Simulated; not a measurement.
## EuCuSn2 with hamiltonian.hubbard changed

Level of theory: PBE, collinear spin, scalar-relativistic; plane waves to 420 eV (PAW set soft_2), k-mesh 4×4×2 shifted by half a step. These are the settings of the reference run.

Cell:

```
cell
1.0
    -4.5141    0.0000   -4.5628
    -4.5141    0.0000    4.5628
     2.2571    9.6839    0.0000
Cu Eu Sn
4 4 8
Direct
  0.0377 0.7877 0.6509
  0.5377 0.2877 0.6509
  0.9623 0.2123 0.3491
  0.4623 0.7123 0.3491
  0.0711 0.3211 0.7845
  0.5711 0.8211 0.7845
  0.9289 0.6789 0.2155
  0.4289 0.1789 0.2155
  0.2504 0.5004 0.5016
  0.7504 0.0004 0.5016
  0.7496 0.4996 0.4984
  0.2496 0.9996 0.4984
  0.1034 0.8534 0.9136
  0.6034 0.3534 0.9136
  0.8966 0.1466 0.0864
  0.3966 0.6466 0.0864
```

The reference run of this cell is solved again as a single point with these keys changed:

| key | reference run | changed run |
| --- | --- | --- |
| hamiltonian.hubbard | not typed | {sites: [{species: Cu, l: d, u_eff: 5.0}], double_counting: fll} |

Question: How far do the results move?

Answer: 

```
               quantity  reference run  changed run
         pressure (GPa)           -0.2          0.4
   largest force (eV/Å)           0.12         0.17
   gap on the mesh (eV)           0.00         0.00
moment of the cell (μB)          27.78        27.77
```

The Hamiltonian isn't the same, so energies aren't compared. It took 19 iterations.

Caveats: the reference run: 4f shell without a U, which puts 4f levels too near the Fermi level; the reference run: open f or d shells may hold a state above the lowest; a single point, atoms not relaxed again; a change of U can also leave the f or d shell in another state.

Timing: 3 timed runs behind this (inputs of 8 to 16 atoms) took 32 s to 4.4 min of wall time each, on 8 threads of Arm Neoverse V1. For example: PBE single point (16 atoms), 34 s; PBE cell relaxation (8 atoms), 4.4 min. Launch command: `dft run input.yaml --threads 8 --pin off --max-ram 14336MiB --backend cpu --events-out ev --progress --plain --runs-dir out`. The times give a sense of scale, and aren't a controlled comparison. The hosts were shared, so the times are rough. The program was a development build.
